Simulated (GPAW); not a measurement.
The system is GaAs.

```
As Ga
1.0
     3.99359    0.00000    0.00000
    -1.99680    3.45855    0.00000
     0.00000    0.00000    6.58611
As Ga
2 2
Direct
  0.66667 0.33333 0.87402
  0.33333 0.66667 0.37402
  0.66667 0.33333 0.49998
  0.33333 0.66667 0.99998
```

Measurements of this composition are mostly on another form, of space group No. 216.

Base run:

```yaml
Program: GPAW 26.7.0
Functional: GLLB-SC
Potentials_or_basis: the program's PAW data sets (release 1.2.1) made for this functional
Cutoff: 500 eV
Basis: pw
k_mesh: 6 × 6 × 4
Occupations: fermi-dirac, width 0.001 eV
Spin: no spin polarisation
```

Its results: band gap on the k mesh, kohn-sham part alone 0.74 eV, direct; electronic dielectric tensor (diagonal) 11.12, 11.12, 11.24.

**Question.** After a change of settings the same cell gave: band gap on the k mesh 0.66 eV, direct; electronic dielectric tensor (diagonal) 11.87, 11.87, 11.77. Which change was it?
A. functional from GLLB-SC to LDA
B. functional from GLLB-SC to PBEsol; potentials or basis from the program's PAW data sets (release 1.2.1) made for this functional to PAW data sets generated in the run's folder for this functional
C. functional from GLLB-SC to RPBE

**Answer.** C.

Caveats: the long-wavelength limit can be off by a per cent or two; an odd mesh through Γ misses points on the zone boundary, where band edges often lie; a model potential gives levels but no total energy (some runs); response on these states lacks terms of the Hamiltonian (some runs); the gap is small at this level, which inflates the dielectric constant (some runs).

Run times: 6 timed runs behind this (inputs of 4 atoms) took 8.1 to 8.4 min of wall time each (median 8.3 min), on one thread of Arm Neoverse V1. The hosts were shared with other jobs.
